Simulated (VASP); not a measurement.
Here is a VASP 6.6.1 calculation.

Contents of INCAR:

```
PREC = Accurate
ENCUT = 520
EDIFF = 1E-7
ISMEAR = 0
SIGMA = 0.1
LREAL = F
LASPH = T
NELM = 60
ALGO = Normal
ISIF = 2
LWAVE = F
LCHARG = F
GGA = PS
```

KPOINTS

```
Automatic mesh
0
Gamma
  10 10 10
```

The input POSCAR:

```
NbGa3
1.0
   -1.8965000000      1.8965000000      4.3524500000
    1.8965000000     -1.8965000000      4.3524500000
    1.8965000000      1.8965000000     -4.3524500000
Nb Ga
1 3
Direct
    0.0000000000      0.0000000000      0.0000000000
    0.5000000000      0.5000000000      0.0000000000
    0.7500000000      0.2500000000      0.5000000000
    0.2500000000      0.7500000000      0.5000000000
```

Potentials or basis: VASP PAW PBE potentials, release 64 (Nb_sv, Ga_d).

Command:

```bash
$ cat potpaw_PBE.64/Nb_sv/POTCAR potpaw_PBE.64/Ga_d/POTCAR > POTCAR
$ mpirun -np 1 vasp_std > vasp.out
```

Predict the pressure.

-1.7 GPa.

Predict the band gap on the k mesh.

none (metal or under the smearing width).

Stress tensor (GPa, compression positive):
```
-1.91  0.00  0.00
 0.00 -1.91  0.00
 0.00  0.00 -1.35
```

Caveat: the PAW data sets were made with another functional, which shifts forces and pressure a little.

Timing: the PBEsol single point behind this (4 atoms in its input) needed 2.1 min on one MPI rank of Intel Xeon 6975P-C (Granite Rapids). The host was shared, so the time is rough.
